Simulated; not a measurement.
**Varying the input for NiHg**

All trials start from this input:

```yaml
crystal:
  lattice:
    - [2.985, 0.0, 0.0]
    - [0.0, 2.985, 0.0]
    - [0.0, 0.0, 3.14]
  atoms:
    - { symbol: Ni, position: [0.5, 0.5, 0.5] }
    - { symbol: Hg, position: [0.0, 0.0, 0.0] }
basis:
  ecutwfc: 420
kpoints:
  mp_grid: { grid: [6, 6, 6] }
hamiltonian:
  xc: pbe
scf:
  occupations: { method: gaussian, width: 0.1 }
output:
  forces: true
  stress: true
  eigenvalues: true
```

Command:

```bash
dft run input.yaml --threads 1 --pin off --max-ram 1331MiB --backend cpu --events-out ev --progress --plain --runs-dir out
```

The run converges in 6 SCF iterations on 40 irreducible k-points: pressure 18.11 GPa, no gap.

These settings were drawn at random to show what each does; none of the numbers is a converged property of the crystal. Each trial's input is given as a difference from the reference's; energies are extrapolated to zero smearing where there is one, and pressure is positive in compression.

Trial 1:

```diff
 basis:
-  ecutwfc: 420
+  ecutwfc: 450
 kpoints:
-  mp_grid: { grid: [6, 6, 6] }
+  mp_grid: { kspacing: 0.82 }
 scf:
+  n_extra_bands: 8
+relax:
+  adjacent_minimum: "off"
+  f_tol: 0.02
+  max_steps: 10
```

The relaxation ends after 1 step and 6 SCF iterations, 0.00 meV per atom in free energy under its start, at 13.99 Å³/atom: energy 83.6 meV per atom above the reference, pressure 20.24 GPa, no gap. It warns that the SCF threshold is loose for the stress.

Trial 2 (volume scaled):

```diff
 crystal:
   lattice:
-    - [2.985, 0.0, 0.0]
-    - [0.0, 2.985, 0.0]
-    - [0.0, 0.0, 3.14]
+    - [2.754768981, 0.0, 0.0]
+    - [0.0, 2.754768981, 0.0]
+    - [0.0, 0.0, 2.8978139365]
 scf:
-  occupations: { method: gaussian, width: 0.1 }
+  occupations: { method: fermi_dirac }
+  convergence: { dr2_threshold: "1e-8 eV" }
+accuracy: low
```

The run converges in 6 SCF iterations on 40 irreducible k-points: energy 1.02 eV per atom above the reference, pressure 110 GPa, no gap. It warns that the SCF threshold is loose for the stress.

Wall-clock times with 2 atoms in the input: PBE relaxation, 2.1 s; PBE single point (2 runs), 2.5 to 3.3 s each. They ran on one thread (processor not recorded). The times give a sense of scale, and aren't a controlled comparison. The program was a development build.
